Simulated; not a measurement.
## Computed properties of Ta₂C

```xyz
3
Lattice="3.1059 0.0000 0.0000 -1.5530 2.6898 0.0000 0.0000 0.0000 4.9464" Properties=species:S:1:pos:R:3 pbc="T T T"
Ta    0.0000    1.7932    1.2465
Ta    1.5530    0.8966    3.6999
C     0.0000    0.0000    0.0000
```

Atom numbers follow the list: Ta1, Ta2, C3.

The cell comes from COD entry 8101059, which wasn't checked; take it as a given geometry.

No spin–orbit coupling, which matters for the heavy atoms here.

All numbers are computed: DFT, LDA, all-electron LAPW, scalar-relativistic; DFT, LDA, PAW with the program's default frozen-core files, scalar-relativistic.

For LAPW: a Γ-centred 15×15×8 k mesh, Fermi–Dirac smearing of 0.03 eV, basis error target 1 meV/atom, no spin polarisation. PAW takes a cutoff of 420 eV at this cell (files made with PBE, cores remade for this functional). The runs share mesh, smearing and spin set-up. Values come from LAPW unless marked.

| Item | Value |
| --- | --- |
| Density of states at the Fermi level (0.2 eV bin) | 0.48 states/eV per cell |
| Volume per atom | 13.77 Å³ |

**Question.** Give the computed value. Pressure at this cell.

**Answer.** -8.39 GPa.

**Question.** Give the computed value. Löwdin charges (with 0.17 e of the cell spilling out of the atomic basis, so their sizes and signs hang on that basis).

**Answer.** Ta1 0.43, C3 -0.70 e.

**Question.** Predict this quantity. Band gap.

**Answer.** none: bands cross the Fermi level, a metal.

**Question.** Stress xx, yy, zz (compression positive): what does the calculation give?

**Answer.** -8.11, -8.11, -8.96 GPa.

**Question.** Predict this quantity. Bader charges (from the PAW run).

**Answer.** Ta1 +0.91, C3 -1.83 e.

**Question.** Predict this quantity. Largest force.

**Answer.** 0.088 eV/Å on Ta1.

Cost: of two timed runs behind this (inputs of 3 atoms), the shorter took 36 s of wall time and the longer 3.3 min, on one thread of Arm Neoverse V2. Launch command: `dft run input.yaml --threads 1 --pin off --max-ram 4096MiB --backend cpu --events-out ev --progress --plain --runs-dir out`. The hosts were shared with other jobs. The program was a development build.
